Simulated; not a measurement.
The system is Te2W.

```
W Te
1.0
     3.49600    0.00000    0.00000
     0.00000    6.28200    0.00000
     0.00000    0.00000   14.07000
W Te
4 8
Cartesian
  0.0000 5.6569 7.0350
  1.7480 0.6251 0.0000
  1.7480 3.4011 7.2446
  0.0000 2.8809 0.2096
  1.7480 5.0269 5.0652
  0.0000 1.2551 12.1002
  0.0000 5.3504 1.5575
  1.7480 0.9316 8.5925
  1.7480 2.2358 2.1823
  0.0000 4.0462 9.2173
  0.0000 1.8475 5.6772
  1.7480 4.4345 12.7122
```

| Item | Value |
| --- | --- |
| Program | unnamed code |
| Task | relaxation of cell and atoms |
| Functional | PBEsol |
| Dispersion | D3(BJ) |
| Potentials or basis | built-in PAW |
| Cutoff | 420 eV (not typed: the program's choice for these potentials) |
| k mesh | 8 × 5 × 2 |
| Occupations | fermi-dirac, width 0.05 eV |
| Spin | no spin polarisation |

At the start: volume 25.75 Å³/atom.

Q: How do energy, volume and symmetry change on relaxing?

A: It ends after 8 steps and the volume is 23.25 Å³/atom (-9.7 %); space group Pmn2_1 (No. 31, to 0.05 Å).

Step by step:
| step | energy change (eV) | largest force (eV/Å) | volume (Å³) |
| --- | --- | --- | --- |
| 1 | 0.0000 | 0.2261 | 309.00 |
| 2 | -0.3215 | 0.1223 | 293.06 |
| 3 | -0.4208 | 0.1018 | 283.05 |
| 4 | -0.4280 | 0.2914 | 279.16 |
| 5 | -0.4579 | 0.0629 | 278.69 |
| 6 | -0.4596 | 0.0124 | 278.94 |
| 7 | -0.4597 | 0.0041 | 278.95 |
| 8 | -0.4535 | 0.0042 | 278.95 |

Final structure:
```yaml
crystal:
  lattice:
    - [3.44183, 0.00000, 0.00000]
    - [0.00000, 6.21070, 0.00000]
    - [0.00000, 0.00000, 13.04956]
  atoms:
    - { symbol: W, position: [0.00000, 0.89014, 0.49950] }
    - { symbol: W, position: [0.50000, 0.10986, 0.99950] }
    - { symbol: W, position: [0.50000, 0.53385, 0.51537] }
    - { symbol: W, position: [0.00000, 0.46615, 0.01537] }
    - { symbol: Te, position: [0.50000, 0.79272, 0.34828] }
    - { symbol: Te, position: [0.00000, 0.20728, 0.84828] }
    - { symbol: Te, position: [0.00000, 0.86066, 0.11561] }
    - { symbol: Te, position: [0.50000, 0.13934, 0.61561] }
    - { symbol: Te, position: [0.50000, 0.36310, 0.16666] }
    - { symbol: Te, position: [0.00000, 0.63690, 0.66666] }
    - { symbol: Te, position: [0.00000, 0.28431, 0.39879] }
    - { symbol: Te, position: [0.50000, 0.71569, 0.89879] }
```

Caveat: the plane-wave basis is chosen anew once the cell has moved, so the energies of steps on either side of that aren't comparable; the PAW data sets come from PBE, with cores solved anew for the run's functional, which leaves a small shift of forces and pressure.

The PBEsol+D3(BJ) cell relaxation behind this (12 atoms in its input) took 4.4 min of wall time on 4 threads of Intel Xeon at 2.7 GHz, with a peak memory of 1.5 GiB. Launch command: `dft run input.yaml --threads 4 --pin off --max-ram 11264MiB --backend cpu --events-out ev --progress --plain --runs-dir out`. The host was shared with other jobs. The program was a development build.
